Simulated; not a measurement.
Space group R-3m:H (No. 166). a = 3.021 Å, b = 3.021 Å, c = 7.285 Å, α = 90.00°, β = 90.00°, γ = 120.00°
| atom | site | symmetry | x | y | z |
| --- | --- | --- | --- | --- | --- |
| Co | 3a | -3m | 0.0000 | 0.0000 | 0.0000 |
| O | 3b | -3m | 0.3333 | 0.6667 | 0.1667 |

Equation of state of this CoO structure (not necessarily the ground state), with shape and atoms relaxed at each volume where symmetry leaves them free. These are results of DFT r2SCAN, scalar-relativistic, plane waves, PAW, not measurements.

Settings: cutoff 500 eV, Γ-centred mesh 12×12×12 on the computed 2-atom cell, Gaussian smearing of 0.02 eV; collinear spin.

```tsv
V (Å³/atom)	E − E(largest V) (meV/atom)	P (GPa)	gap on mesh (eV)
9.020	4.76	14.15	0.12
9.308	-13.61	6.50	0.28
9.596	-19.30	0.01	0.42
9.884	-14.22	-5.51	0.56
10.172	0.00	-10.20	0.68
```

Task: Fit a third-order Birch–Murnaghan equation to E(V).

Result: V0 = 9.60 Å³/atom, B0 = 199 GPa, B0' = 4.4.

The state reached may not be the lowest one. The cell holds one magnetic atom, so it can only be ferromagnetic; an antiferromagnetic order may lie lower.

Wall times with 2 atoms in the input, where recorded: r2SCAN cell relaxation, 62 s; r2SCAN fixed-volume relaxation (4 runs), 66 to 70 s each. They ran on one thread of Intel Xeon Platinum 8259CL (Skylake/Cascade Lake). This isn't a like-for-like benchmark. The hosts were shared, so the times are rough. The program was a development build.
